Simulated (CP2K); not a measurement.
# ZrGeSb (P4/nmm) in CP2K: single point with PBEsol

Aim: the single point of ZrGeSb with PBEsol.

All numbers are computed with CP2K 2026.2; they aren't measurements. Logs are shortened: lines on timing, memory, paths and dates and some standing lists are left out, and cuts for length are marked.

## (1) The crystal as given

Symmetry: P4/nmm, No. 129, tetragonal system. Conventional cell: a = 3.822 Å, b = 3.822 Å, c = 8.715 Å, α = 90.00°, β = 90.00°, γ = 90.00°. Sb (site symmetry 4mm) has 5 Zr at 2.96 to 3.16 Å and 4 Sb at 3.33 Å as nearest neighbours. Around Zr (site symmetry 4mm) lie 4 Ge at 2.89 Å and 5 Sb at 2.96 to 3.16 Å. Ge (site symmetry -4m2) is surrounded by 4 Ge at 2.70 Å and 4 Zr at 2.89 Å.

The cell comes from a database or a generator and needn't be the stable form of this composition.

## (2) Single point, PBEsol

Contents of zrgesb_scf.inp:

```
&GLOBAL
  PROJECT zrgesb_scf
  RUN_TYPE ENERGY_FORCE
  PRINT_LEVEL LOW
&END GLOBAL
&FORCE_EVAL
  METHOD QS
  STRESS_TENSOR ANALYTICAL
  &DFT
    BASIS_SET_FILE_NAME BASIS_MOLOPT_UZH
    POTENTIAL_FILE_NAME POTENTIAL_UZH
    &MGRID
      CUTOFF 450
      REL_CUTOFF 60
      NGRIDS 5
    &END MGRID
    &QS
      METHOD GPW
      EPS_DEFAULT 1.0E-10
    &END QS
    &KPOINTS
      SCHEME MONKHORST-PACK 7 7 3
      GAMMA_CENTERED T
      SYMMETRY T
      SYMMETRY_BACKEND SPGLIB
    &END KPOINTS
    &SCF
      SCF_GUESS ATOMIC
      EPS_SCF 1.0E-6
      MAX_SCF 100
      ADDED_MOS 24
      CHOLESKY OFF
      EPS_EIGVAL 1.0E-7
      &DIAGONALIZATION ON
        ALGORITHM STANDARD
      &END DIAGONALIZATION
      &MIXING ON
        METHOD BROYDEN_MIXING
        ALPHA 0.4
        BETA 1.5
        NBUFFER 8
      &END MIXING
      &SMEAR ON
        METHOD GAUSSIAN
        SIGMA [eV] 0.05
      &END SMEAR
    &END SCF
    &XC
      &XC_FUNCTIONAL
        &GGA_X_PBE_SOL
        &END GGA_X_PBE_SOL
        &GGA_C_PBE_SOL
        &END GGA_C_PBE_SOL
      &END XC_FUNCTIONAL
    &END XC
    &PRINT
      &KPOINTS ON
      &END KPOINTS
      &MULLIKEN ON
      &END MULLIKEN
      &MO ON
        ENERGIES T
        OCCUPATION_NUMBERS T
        &EACH
          QS_SCF 0
        &END EACH
        ADD_LAST NUMERIC
      &END MO
    &END PRINT
  &END DFT
  &SUBSYS
    &CELL
      ABC 3.8216288300 3.8216288300 8.7151509300
      ALPHA_BETA_GAMMA 90.0000000000 90.0000000000 90.0000000000
      PERIODIC XYZ
    &END CELL
    &COORD
      Sb  0.0000000000 1.9108144150 3.3843139480
      Sb  1.9108144150 0.0000000000 5.3308369820
      Zr  0.0000000000 1.9108144150 6.5414989488
      Zr  1.9108144150 0.0000000000 2.1736519812
      Ge  0.0000000000 0.0000000000 0.0000000000
      Ge  1.9108144150 1.9108144150 0.0000000000
    &END COORD
    &KIND Sb
      BASIS_SET TZVP-MOLOPT-PBE-GTH-q5
      POTENTIAL GTH-PBE-q5
    &END KIND
    &KIND Zr
      BASIS_SET TZVP-MOLOPT-PBE-GTH-q12
      POTENTIAL GTH-PBE-q12
    &END KIND
    &KIND Ge
      BASIS_SET TZVP-MOLOPT-PBE-GTH-q4
      POTENTIAL GTH-PBE-q4
    &END KIND
    &PRINT
      &ATOMIC_COORDINATES ON
      &END ATOMIC_COORDINATES
      &CELL ON
      &END CELL
    &END PRINT
  &END SUBSYS
  &PRINT
    &FORCES ON
    &END FORCES
    &STRESS_TENSOR ON
    &END STRESS_TENSOR
  &END PRINT
&END FORCE_EVAL
```

Potentials or basis: POTENTIAL_UZH Sb GTH-PBE-q5, Zr GTH-PBE-q12, Ge GTH-PBE-q4; TZVP-MOLOPT-PBE-GTH basis.

The run is started by

```sh
$ OMP_NUM_THREADS=1 cp2k.psmp -i zrgesb_scf.inp -o zrgesb_scf.out
```

zrgesb_scf.out:

```text

 CP2K| version string:                                       CP2K version 2026.2
 CP2K| Input file name                                            zrgesb_scf.inp

 GLOBAL| Force Environment number                                              1
 GLOBAL| Basis set file name                                    BASIS_MOLOPT_UZH
 GLOBAL| Potential file name                                       POTENTIAL_UZH
 GLOBAL| MM Potential file name                                     MM_POTENTIAL
 GLOBAL| Coordinate file name                                      __STD_INPUT__
 GLOBAL| Method name                                                        CP2K
 GLOBAL| Project name                                                 zrgesb_scf
 GLOBAL| Run type                                                   ENERGY_FORCE
 GLOBAL| FFT library                                                       FFTW3
 GLOBAL| Diagonalization library                                       ScaLAPACK
 GLOBAL| Cholesky decomposition library                                ScaLAPACK
 GLOBAL| DGEMM library                                                      BLAS
 GLOBAL| Direct generalized diagonalization requested                          F
 GLOBAL| Matrix multiplication library                                 ScaLAPACK
 GLOBAL| Global print level                                                  LOW
 GLOBAL| Total number of message passing processes                             1
 GLOBAL| Number of threads for this process                                    1
 GLOBAL| CPU model name                                                  UNKNOWN

 CELL| Volume [angstrom^3]:                                           127.283445
 CELL| Vector a [angstrom]:       3.822     0.000     0.000   |a| =     3.821629
 CELL| Vector b [angstrom]:       0.000     3.822     0.000   |b| =     3.821629
 CELL| Vector c [angstrom]:       0.000     0.000     8.715   |c| =     8.715151
 CELL| Angle (b,c), alpha [degree]:                                    90.000000
 CELL| Angle (a,c), beta  [degree]:                                    90.000000
 CELL| Angle (a,b), gamma [degree]:                                    90.000000
 CELL| Numerically orthorhombic:                                             YES
 CELL| Periodicity                                                           XYZ

 CELL_REF| Volume [angstrom^3]:                                       127.283445
 CELL_REF| Vector a [angstrom     3.822     0.000     0.000   |a| =     3.821629
 CELL_REF| Vector b [angstrom     0.000     3.822     0.000   |b| =     3.821629
 CELL_REF| Vector c [angstrom     0.000     0.000     8.715   |c| =     8.715151
 CELL_REF| Angle (b,c), alpha [degree]:                                90.000000
 CELL_REF| Angle (a,c), beta  [degree]:                                90.000000
 CELL_REF| Angle (a,b), gamma [degree]:                                90.000000
 CELL_REF| Numerically orthorhombic:                                         YES
 CELL_REF| Periodicity                                                       XYZ

[... 8 lines left out ...]
 TOTAL NUMBERS AND MAXIMUM NUMBERS

  Total number of            - Atomic kinds:                                   3
                             - Atoms:                                          6
                             - Shell sets:                                     6
                             - Shells:                                        50
[... 101 lines left out ...]
    13 Broy./Diag. 0.40E+00    3.6     0.00000071      -112.1858832525 -7.03E-06

  *** SCF run converged in    13 steps ***

  Electronic density on regular grids:        -42.0000000002       -0.0000000002
  Core density on regular grids:               41.9999999922       -0.0000000078
  Total charge density on r-space grids:       -0.0000000080
  Total charge density g-space grids:          -0.0000000080

  Overlap energy of the core charge distribution:               0.00000000031374
  Self energy of the core charge distribution:               -210.94988383317175
  Core Hamiltonian energy:                                     46.72085376926253
  Hartree energy:                                              68.97761926786239
  Exchange-correlation energy:                                -16.93429847093444
  Smearing free energy correction:                             -0.00017398546830
  Fermi energy:                                                 0.30890167105934

  Total energy:                                              -112.18588325252873
  Total energy (extrapolated to sigma->0):                   -112.18579625979457

 MO| EIGENVALUES AND OCCUPATION NUMBERS FOR K POINT 1
 MO|
 MO|  Index      Eigenvalue [a.u.]        Eigenvalue [eV]             Occupation
 MO|      1              -1.465795             -39.886305               2.000000
 MO|      2              -1.465794             -39.886293               2.000000
 MO|      3              -0.664527             -18.082694               2.000000
 MO|      4              -0.664484             -18.081534               2.000000
 MO|      5              -0.664435             -18.080194               2.000000
 MO|      6              -0.664388             -18.078917               2.000000
[... 709 lines left out ...]
 MO|     44               0.802129              21.827047               0.000000
 MO|     45               0.804822              21.900314               0.000000
 MO| Sum:                                                              42.000000
 MO| E(Fermi):            0.308902 a.u.          8.405642 eV

 [... the levels of further k-points ...]

 !-----------------------------------------------------------------------------!
                     Mulliken Population Analysis

 #  Atom  Element  Kind  Atomic population                           Net charge
       1     Sb       1          4.954843                              0.045157
       2     Sb       1          4.954839                              0.045161
       3     Zr       2         11.999216                              0.000784
       4     Zr       2         11.999215                              0.000785
       5     Ge       3          4.045943                             -0.045943
       6     Ge       3          4.045943                             -0.045943
 # Total charge                             42.000000                  0.000000

 !-----------------------------------------------------------------------------!

 ENERGY| Total FORCE_EVAL ( QS ) energy [hartree]           -112.185884189370483

 FORCES| Atomic forces [hartree/bohr]
 FORCES|   Atom     x               y               z               |f|
 FORCES|      1 -9.14487842E-11  3.94694728E-11 -1.38616097E-03   1.38616097E-03
 FORCES|      2  3.98412800E-11 -9.16596276E-11  1.38614718E-03   1.38614718E-03
 FORCES|      3  2.56123896E-11 -2.05146104E-11 -2.28942883E-04   2.28942883E-04
 FORCES|      4 -2.09027663E-11  2.57195351E-11  2.28954155E-04   2.28954155E-04
 FORCES|      5 -4.45690184E-13 -8.25032040E-13  2.59283105E-08   2.59283105E-08
 FORCES|      6  1.35909476E-13  1.58545870E-13 -2.33720690E-08   2.33720690E-08
 FORCES| Sum    -4.72076616E-11 -4.76517162E-11  2.95839795E-11
 FORCES| Total atomic force                                       7.33107169E-11

 STRESS| Analytical stress tensor [bar]
 STRESS|                        x                   y                   z
 STRESS|      x        8.23419858271E+03   3.79776737478E-05  -9.73887032956E-06
 STRESS|      y        3.79776737478E-05   8.23442392924E+03   1.03156260668E-05
 STRESS|      z       -9.73887032956E-06   1.03156260668E-05  -1.06571181141E+04
 STRESS| 1/3 Trace                                             1.93716813261E+03
 STRESS| Determinant                                          -7.22593977445E+11

 STRESS| Eigenvectors and eigenvalues of the analytical stress tensor [bar]
 STRESS|                        1                   2                   3
 STRESS| Eigenvalues  -1.06571181141E+04   8.23419858270E+03   8.23442392924E+03
 STRESS|      x           0.000000000516      0.999999985799      0.000168530096
 STRESS|      y          -0.000000000546     -0.000168530096      0.999999985799
 STRESS|      z           1.000000000000     -0.000000000516      0.000000000546
```

Wall time 58 s (1 thread of Arm Neoverse V1, shared host); peak memory 0.58 GiB.

What came out:

```
Free energy            : -3052.7332 eV
Pressure               : 0.2 GPa
Largest force          : 0.071 eV/Å
Band gap on the k mesh : none (metal or under the smearing width)
Mulliken charges       : Sb +0.05; Zr +0.00; Ge -0.05 e
```

Forces in eV/Å, atoms in the order of the input:
```
Sb   0.000  0.000 -0.071
Sb   0.000  0.000  0.071
Zr   0.000  0.000 -0.012
Zr   0.000  0.000  0.012
Ge   0.000  0.000  0.000
Ge   0.000  0.000  0.000
```

Levels at points of the mesh, in eV from the Fermi level:
| k point | band 17 | band 18 | band 19 | band 20 | band 21 | band 22 | band 23 | band 24 | band 25 | band 26 |
| --- | --- | --- | --- | --- | --- | --- | --- | --- | --- | --- |
| (0.00, 0.00, 0.00) | -1.22 | -1.05 | -1.05 | 0.48 | 0.55 | 0.77 | 0.77 | 1.51 | 2.18 | 2.29 |

Caveat: Mulliken charges move with the basis; the potentials were made for another functional, which shifts forces and pressure; the basis of atomic orbitals isn't converged, which shifts pressures, moduli and gaps. The run has no spin-orbit coupling, so splittings on Sb are missing.
